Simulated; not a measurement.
# What is wrong with this input? (TaO2)

Someone meant to compute TaO2 with PBE, plane waves and PAW and wrote this input.

```yaml
crystal:
  lattice:
    - [5.007146, 0.0, 0.0]
    - [0.0, 5.007146, 0.0]
    - [0.0, 0.0, 2.876101]
  atoms:
    - { symbol: Ta, position: [0.0, 0.0, 0.5] }
    - { symbol: Ta, position: [0.5, 0.5, 0.0] }
    - { symbol: O, position: [0.714724, 0.285276, 0.5] }
    - { symbol: O, position: [0.285276, 0.714724, 0.5] }
    - { symbol: O, position: [0.214724, 0.214724, 0.0] }
    - { symbol: O, position: [0.785276, 0.785276, 0.0] }
basis:
  ecutwfc: 420
kpoints:
  mp_grid: { grid: [8, 8, 12] }
hamiltonian:
  xc: pbe
  functional: pbe
scf:
  occupations: { method: gaussian, width: 0.1 }
output:
  forces: true
  stress: true
  eigenvalues: true
```

Command:

```bash
dft run input.yaml --threads 1 --pin off --max-ram 2560MiB --backend cpu --events-out ev --progress --plain --runs-dir out
```

From the log:

```text
Error: YAML parse error: error: line 19 column 3: unknown field `functional`, expected one of xc, dispersion, noncollinear_xc, pseudopotentials, hubbard, deformation_potential_offset, integrals
  --> <input>:19:3
   |
17 | hamiltonian:
18 |   xc: pbe
19 |   functional: pbe
   |   ^ unknown field `functional`, expected one of xc, dispersion, noncollinear_xc, pseudopotentials, hubbard, deformation_potential_offset, integrals
20 | scf:
21 |   occupations: { method: gaussian, width: 0.1 }
   |
```

Question: Which fault does the input hold?
A. A key that the program doesn't know
B. One k-point for a metal
C. Two atoms' positions swapped
D. Fixed occupations on a metal
E. Starting moments without spin polarisation

Answer: A. The parser takes only the keys that it knows. The cure is the key removed, its setting being given under the right name.

Mended input, as a difference:

```diff
 hamiltonian:
-  functional: pbe
```

The mended run converges, with a largest force of 0.078 eV/Å, a pressure of -1.12 GPa.

The mended run took 24 s on 1 thread of Intel(R) Xeon(R) Processor @ 2.50GHz (Skylake/Cascade Lake) (shared host), peak memory 0.46 GiB.